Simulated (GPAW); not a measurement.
# NaFeO2 (R-3m) in GPAW: settings compared, part 3 of 4

GPAW 26.7.0. The steps go on from the part before.

### 5 Magnons, LDA, collinear spin, ferromagnetic start

This run uses another cell than the first one, of 10.74 Å³/atom, 1.020 times its volume.

The input, run.py:

```python
import numpy as np
from ase import Atoms
from ase.dft.bandgap import bandgap
from ase.io import write
from gpaw import GPAW, PW
from gpaw.response import ResponseContext, ResponseGroundStateAdapter
from gpaw.response.chiks import ChiKSCalculator
from gpaw.response.heisenberg import calculate_fm_magnon_energies
from gpaw.response.localft import LocalFTCalculator
from gpaw.response.mft import IsotropicExchangeCalculator
from gpaw.response.site_kernels import SphericalSiteKernels

atoms = Atoms(['Fe', 'Na', 'O', 'O'],
              cell=[[1.5189966832, 0.8769931439, 5.3724004803],
                    [-1.5189966832, 0.8769931439, 5.3724004803],
                    [0.0, -1.7539862879, 5.3724004803]],
              scaled_positions=[[0.5, 0.5, 0.5],
                                [0.0, 0.0, 0.0],
                                [0.23486116, 0.23486116, 0.23486116],
                                [0.76513884, 0.76513884, 0.76513884]],
              pbc=True)
atoms.set_initial_magnetic_moments([4.0, 0.0, 0.0, 0.0])

calc = GPAW(mode=PW(550),
            xc='LDA',
            kpts={'size': (7, 7, 7), 'gamma': True},
            occupations={'name': 'fermi-dirac', 'width': 0.05},
            nbands=27,
            convergence={'density': 0.0001},
            maxiter=150,
            txt='gpaw.txt')
atoms.calc = calc
energy = atoms.get_potential_energy()
calc.write('gs.gpw')
write('result.traj', atoms)
print(f'Energy: {energy:.6f} eV')
print('Moments:', calc.get_magnetic_moments().round(3))
print('Fermi level:', round(calc.get_fermi_level(), 4), 'eV')
print(f'Gap: {bandgap(calc)[0]:.4f} eV, direct: {bandgap(calc, direct=True)[0]:.4f} eV')

dense = calc.fixed_density(kpts={'size': (4, 4, 4), 'gamma': True},
                           nbands=52, convergence={'bands': 46, 'eigenstates': 1e-12},
                           update_fermi_level=True, maxiter=300, txt='dense.txt')
dense.write('dense.gpw', mode='all')

sites = [0]
moments = calc.get_magnetic_moments()[sites]
q_qc = np.array([[0.0, 0.0, 0.0], [0.25, 0.0, 0.0], [0.5, 0.0, 0.0], [0.25, 0.25, 0.0], [0.5, 0.5, 0.0]])
gs = ResponseGroundStateAdapter.from_gpw_file('dense.gpw')
context = ResponseContext(txt='mft.txt')
chiks = ChiKSCalculator(gs, context, ecut=150, nbands=46, gammacentered=True)
exchange = IsotropicExchangeCalculator(chiks, LocalFTCalculator.from_rshe_parameters(gs, context))
kernels = SphericalSiteKernels(atoms.positions[sites], [[0.983] * len(sites)])
J_qab = np.array([exchange(q_c, kernels)[..., 0] for q_c in q_qc])
E_qn = calculate_fm_magnon_energies(J_qab, q_qc, moments)
np.savetxt('exchange.dat', np.c_[q_qc, 1000 * J_qab.real.reshape((len(q_qc), -1))], fmt='%.4f')
np.savetxt('magnons.dat', np.c_[q_qc, 1000 * E_qn.real], fmt='%.4f')
for q_c, E_n in zip(q_qc, E_qn):
    print(q_c.round(4), 'magnon energies (meV):', (1000 * E_n.real).round(2))
```

Potentials or basis: the program's PAW data sets (release 1.2.1) made for this functional, pw.

Launch:

```bash
$ OMP_NUM_THREADS=1 python run.py
```

gpaw.txt:

```text
__  _  _
 | _ |_)|_||  |
 |__||  | ||/\| - 26.7.0

Input parameters:
  mode=PW(ecut=550.0),
  convergence={'density': 0.0001},
  kpts=MonkhorstPack(size=(7, 7, 7), gamma=True),
  maxiter=150,
  nbands=27,
  occupations=Occupations(name='fermi-dirac', width=0.05),
  xc=XC(name='LDA')

Diagonalizing LCAO Hamiltonian
Converting LCAO to pw mode

       O

       Fe

       O

       Na

Atoms  # Å, Bohr magnetons
|   | symbol |         x |         y |         z |    initial magnetic moments |
|---|--------|-----------|-----------|-----------|-----------------------------|
| 0 |     Fe |  0.000000 | -0.000000 |  8.058601 | ( 0.0000,  0.0000,  4.0000) |
| 1 |     Na |  0.000000 |  0.000000 |  0.000000 | ( 0.0000,  0.0000,  0.0000) |
| 2 |      O | -0.000000 | -0.000000 |  3.785305 | ( 0.0000,  0.0000,  0.0000) |
| 3 |      O | -0.000000 | -0.000000 | 12.331897 | ( 0.0000,  0.0000,  0.0000) |

Unit cell  # Å
| periodic |         x |         y |        z |  lengths |    angles |
|----------|-----------|-----------|----------|----------|-----------|
|      yes |  1.518997 |  0.876993 | 5.372400 | 5.651474 | 31.183230 |
|      yes | -1.518997 |  0.876993 | 5.372400 | 5.651474 | 31.183230 |
|      yes |  0.000000 | -1.753986 | 5.372400 | 5.651474 | 31.183230 |

Number of symmetries: 12
Symmetry operations  # r_c * U_cc + t_c -> r_c
|    | kind |            matrix            |
|----|------|------------------------------|
|  0 |  E   |  1, 0, 0,  0, 1, 0,  0, 0, 1 |
|  1 |  σ   |  1, 0, 0,  0, 0, 1,  0, 1, 0 |
|  2 |  σ   |  0, 1, 0,  1, 0, 0,  0, 0, 1 |
|  3 |  C3  |  0, 1, 0,  0, 0, 1,  1, 0, 0 |
|  4 |  C3  |  0, 0, 1,  1, 0, 0,  0, 1, 0 |
|  5 |  σ   |  0, 0, 1,  0, 1, 0,  1, 0, 0 |
|  6 |  C2  |  0, 0,-1,  0,-1, 0, -1, 0, 0 |
|  7 |  S6  |  0, 0,-1, -1, 0, 0,  0,-1, 0 |
|  8 |  S6  |  0,-1, 0,  0, 0,-1, -1, 0, 0 |
|  9 |  C2  |  0,-1, 0, -1, 0, 0,  0, 0,-1 |
| 10 |  C2  | -1, 0, 0,  0, 0,-1,  0,-1, 0 |
| 11 |  i   | -1, 0, 0,  0,-1, 0,  0, 0,-1 |

BZ-sampling:
  Number of BZ points: 343
  Number of IBZ points: 44

  Monkhorst-Pack size: [7, 7, 7]
  Monkhorst-Pack shift: [0, 0, 0]

K-points  # in reciprocal-cell coordinates
|     |                                coordinates |     weight |
|-----|--------------------------------------------|------------|
|   0 | (  0.00000000,   0.00000000,   0.00000000) | 0.00291545 |
|   1 | (  0.14285714,   0.00000000,  -0.14285714) | 0.01749271 |
|   2 | (  0.14285714,   0.00000000,   0.00000000) | 0.01749271 |
|   3 | (  0.14285714,   0.14285714,  -0.14285714) | 0.01749271 |
|   4 | (  0.14285714,   0.14285714,   0.00000000) | 0.01749271 |
|   5 | (  0.14285714,   0.14285714,   0.14285714) | 0.00583090 |
|   6 | (  0.28571429,  -0.14285714,  -0.14285714) | 0.01749271 |
|   7 | (  0.28571429,   0.00000000,  -0.28571429) | 0.01749271 |
|   8 | (  0.28571429,   0.00000000,  -0.14285714) | 0.03498542 |
|   9 | (  0.28571429,   0.00000000,   0.00000000) | 0.01749271 |
| ... |                                            |            |
|  43 | (  0.42857143,   0.42857143,   0.42857143) | 0.00583090 |

Plane wave coefficients: 1269
Cutoff: 550.0 eV

Spin-components: 2 (collinear spins)
Bands:           27
Projectors:      21
Spin-degeneracy: 1
Datatype:        complex128

Parallelization:
  kpt:    1
  domain: 1
  band:   1

Density:
  Valence electrons: 27.0
  Components: 2
  Grid points: [32 32 32]
  Charge: 0.0  # |e|

Potential:
  Grid points: [32 32 32]

species:
  Fe:
    name:    Iron
    Z:       26.0
    valence: 8
    core:    18
    charge:  0.0  # [|e|]
    compensation charges:
      type: gauss
      rc: 0.33  # [Å]
      lmax: 2
    cutoffs:
      filter: 2.06  # [Å]
      core: 2.67  # [Å]
    projectors
    | kind |    occ | energy [eV] | rcut [Å] |
    |------|--------|-------------|----------|
    |   4s |  2.000 |      -5.481 |    1.164 |
    |   4p |  0.000 |      -1.431 |    1.058 |
    |   3d |  6.000 |      -7.753 |    1.058 |
    |    s |        |      21.730 |    1.164 |
    |    p |        |      25.780 |    1.058 |
    |    d |        |      19.459 |    1.058 |

    Using partial waves for Fe as LCAO basis

  Na:
    name:    Sodium
    Z:       11.0
    valence: 7
    core:    4
    charge:  0.0  # [|e|]
    compensation charges:
      type: gauss
      rc: 0.37  # [Å]
      lmax: 2
    cutoffs:
      filter: 2.17  # [Å]
      core: 2.59  # [Å]
    projectors
    | kind |    occ | energy [eV] | rcut [Å] |
    |------|--------|-------------|----------|
    |   3s |  1.000 |      -2.819 |    1.201 |
    |   2p |  6.000 |     -28.826 |    1.217 |
    |   3p |  0.000 |      -0.774 |    1.217 |
    |    s |        |      24.392 |    1.201 |
    |    d |        |       0.000 |    1.238 |

    Using partial waves for Na as LCAO basis

  O:
    name:    Oxygen
    Z:       8.0
    valence: 6
    core:    2
    charge:  0.0  # [|e|]
    compensation charges:
      type: gauss
      rc: 0.21  # [Å]
      lmax: 2
    cutoffs:
      filter: 1.17  # [Å]
      core: 0.83  # [Å]
    projectors
    | kind |    occ | energy [eV] | rcut [Å] |
    |------|--------|-------------|----------|
    |   2s |  2.000 |     -23.752 |    0.688 |
    |   2p |  4.000 |      -9.195 |    0.598 |
    |    s |        |       3.459 |    0.688 |
    |    p |        |      18.016 |    0.598 |
    |    d |        |       0.000 |    0.619 |

    Using partial waves for O as LCAO basis

Reference energy: -43012.464052  # eV

eigensolver:
  PPCG
  Converge bands: occupied
  niter=2

density mixing:
  MSR1-Mixer
  Pratt-step length: 0.05
  Maximum mixing coefficient: 0.75
  Old densities: 10
  SVD Regularization: 0.005
  Good broyden scale: 1.0
  Trust region scale: 1.0
  Backstep threshold: 4.0
  History deletion threshold: 6.0
  Fourier metric: weight=20.0, sigma=0.015

occupation numbers:
  Fermi-Dirac:
    width: 0.0500  # eV

poisson solver:
  ecut: 4400.0  # eV

xc functional:
  name: None

convergence criteria:
- Maximum integral of absolute [dens]ity change: 0.0001 electrons / valence electron
- Maximum [total energy] change in last 3 cyles: 0.0005 eV / valence electron
- Maximum integral of absolute [eigenst]ate change: 4e-08 eV^2 / valence electron
maximum number of iterations: 150

SCF iterations
|iter     | |      energy | eigst |  dens |  magmom |
|---------|-|-------------|-------|-------|---------|
|iter:   1| |  -31.172619 | -0.28 |       |  +4.0085|
|iter:   2| |  -30.085730 | -1.90 | -0.76 |  +4.0580|
|iter:   3| |  -28.830286 | -0.90 | -0.82 |  +4.4778|
|iter:   4| |  -28.515966 | -1.52 | -0.93 |  +4.1806|
|iter:   5| |  -28.369277 | -2.28 | -1.19 |  +4.2848|
|iter:   6| |  -28.383920 | -2.92 | -1.59 |  +4.3106|
|iter:   7| |  -28.381974 | -3.89 | -1.97 |  +4.3244|
|iter:   8| |  -28.382447c| -4.16 | -2.37 |  +4.3411|
|iter:   9| |  -28.382407c| -5.23 | -2.57 |  +4.3563|
|iter:  10| |  -28.382413c| -5.78 | -2.87 |  +4.3667|
|iter:  11| |  -28.382425c| -5.60 | -3.08 |  +4.3805|
|iter:  12| |  -28.382430c| -6.61 | -3.67 |  +4.3849|
|iter:  13| |  -28.382431c| -7.74c| -4.34c|  +4.3848|

Converged in 13 steps
Energy contributions relative to reference atoms: (reference = -43012.464052)

Energy contributions:
  Kinetic:          20.769002
  Coulomb:         -19.528693
  Zero:              0.190145
  External:          0.000000
  Xc:              -29.798554
  Entropy:          -0.028663
  Spinorbit:         0.000000
  ----------------------------
  Free energy:     -28.396762
  Extrapolated:    -28.382431

dipole moment: (-0.000000, 0.000000, -15.165310)  # |e|*Ang

Total magnetic moment: (0.000000, 0.000000, 4.384832)

Local magnetic moments
|        x |        y |        z |
|----------|----------|----------|
| 0.000000 | 0.000000 | 3.614571 |  # Fe   0
| 0.000000 | 0.000000 | 0.014213 |  # Na   1
| 0.000000 | 0.000000 | 0.198654 |  # O    2
| 0.000000 | 0.000000 | 0.198654 |  # O    3

Fermi level: 4.812
Eigenvalues  # (at kpt = [0.000, 0.000, 0.000])
| band index |      eig [eV] | occ [0-1] |      eig [eV] | occ [0-1] |
|------------|---------------|-----------|---------------|-----------|
|          0 |       -17.683 |     1.000 |       -17.663 |     1.000 |
|        ... |               |           |               |           |
|          6 |        -0.785 |     1.000 |         0.921 |     1.000 |
|          7 |        -0.785 |     1.000 |         0.921 |     1.000 |
|          8 |         1.301 |     1.000 |         3.061 |     1.000 |
|          9 |         1.301 |     1.000 |         3.218 |     1.000 |
|         10 |         2.357 |     1.000 |         3.218 |     1.000 |
|         11 |         2.538 |     1.000 |         4.769 |     0.703 |
|         12 |         2.726 |     1.000 |         4.769 |     0.703 |
|         13 |         2.726 |     1.000 |         5.421 |     0.000 |
|         14 |         4.952 |     0.057 |         7.266 |     0.000 |
|         15 |         4.952 |     0.057 |         7.266 |     0.000 |
|         16 |         7.618 |     0.000 |         8.066 |     0.000 |
|         17 |        11.007 |     0.000 |        11.882 |     0.000 |
|         18 |        11.007 |     0.000 |        14.081 |     0.000 |
|         19 |        11.010 |     0.000 |        14.159 |     0.000 |
|         20 |        11.547 |     0.000 |        14.159 |     0.000 |
|        ... |               |           |               |           |
|         26 |        21.661 |     0.000 |        22.069 |     0.000 |

No gap
No difference between direct/indirect transitions
# Writing to gs.gpw (mode='')
```

Run time: 5.9 min. Hardware: 1 thread of Arm Neoverse V2, shared host; peak memory 2.5 GiB.

Results:

| Quantity | Value |
| --- | --- |
| Free energy | -28.3968 eV |
| Band gap on the k mesh | none (metal or under the smearing width) |
| Net moment | 4.38 μB per cell |
| Site moments | Fe +3.61; Na +0.01; O +0.20 μB |

Caveat: the k mesh is coarse (spacing up to 0.60 Å⁻¹), so the values aren't converged; the number of bands moves the energies at small q by some ten meV; the exchange constants hang on this mesh and on the site radius; magnon energies are noisy on this mesh; a cell with one magnetic atom can't hold antiferromagnetic order, which such compounds often take; semilocal functionals often make such compounds metallic where correlation or magnetic order opens a gap, which also shifts bond lengths; the program warned that so skewed a cell can give wrong results. With open d or f shells a metallic result of LDA can be an artefact of self-interaction; +U or a hybrid may open a gap.

(Continued in part 4 of 4.)
